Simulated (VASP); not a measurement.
A run of VASP 6.6.1:

File INCAR:

```
  ALGO = Fast
  EDIFF = 1E-7
  EDIFFG = -0.02
  ENCUT = 520
  GGA = PE
  IBRION = 2
  ISIF = 2
  ISMEAR = -1
  LASPH = True
  LCHARG = False
  LREAL = Auto
  LWAVE = False
  NELM = 100
  NSW = 80
  PREC = Accurate
  SIGMA = 0.02
```

Contents of KPOINTS:

```
k-points
0
Gamma
  5 4 4
```

POSCAR

```
AlH3
1.0
    5.3806200000      0.0000000000      0.0000000000
    0.0000000000      7.3555300000      0.0000000000
    0.0000000000      0.0000000000      5.7750900000
Al H
6 18
Direct
    0.0000000000      0.0000000000      0.5000000000
    0.5000000000      0.5000000000      0.0000000000
    0.7874200000      0.0848600000      0.0000000000
    0.2125800000      0.9151400000      0.0000000000
    0.2874200000      0.4151400000      0.5000000000
    0.7125800000      0.5848600000      0.5000000000
    0.0000000000      0.5000000000      0.5000000000
    0.5000000000      0.0000000000      0.0000000000
    0.7622000000      0.0777000000      0.3088000000
    0.2378000000      0.9223000000      0.3088000000
    0.2622000000      0.4223000000      0.1912000000
    0.7378000000      0.5777000000      0.1912000000
    0.2378000000      0.9223000000      0.6912000000
    0.7622000000      0.0777000000      0.6912000000
    0.7378000000      0.5777000000      0.8088000000
    0.2622000000      0.4223000000      0.8088000000
    0.0936000000      0.1302000000      0.0000000000
    0.9064000000      0.8698000000      0.0000000000
    0.5936000000      0.3698000000      0.5000000000
    0.4064000000      0.6302000000      0.5000000000
    0.6250000000      0.2775000000      0.0000000000
    0.3750000000      0.7225000000      0.0000000000
    0.1250000000      0.2225000000      0.5000000000
    0.8750000000      0.7775000000      0.5000000000
```

Potentials or basis: VASP PAW PBE potentials, release 64 (Al, H).

Run with:

```sh
$ cat potpaw_PBE.64/Al/POTCAR potpaw_PBE.64/H/POTCAR > POTCAR
$ mpirun -np 1 vasp_std > vasp.out
```

Hardware: 1 thread of AMD EPYC 7R43 64-Core Processor (Zen 3), on a shared host.

Q: Estimate the wall time of this run.

A: It took 97 min on 1 thread of AMD EPYC 7R43 64-Core Processor (Zen 3), on a shared host, peak memory 0.42 GiB. Counts: scf iterations 186, k points 27, ion steps 22.
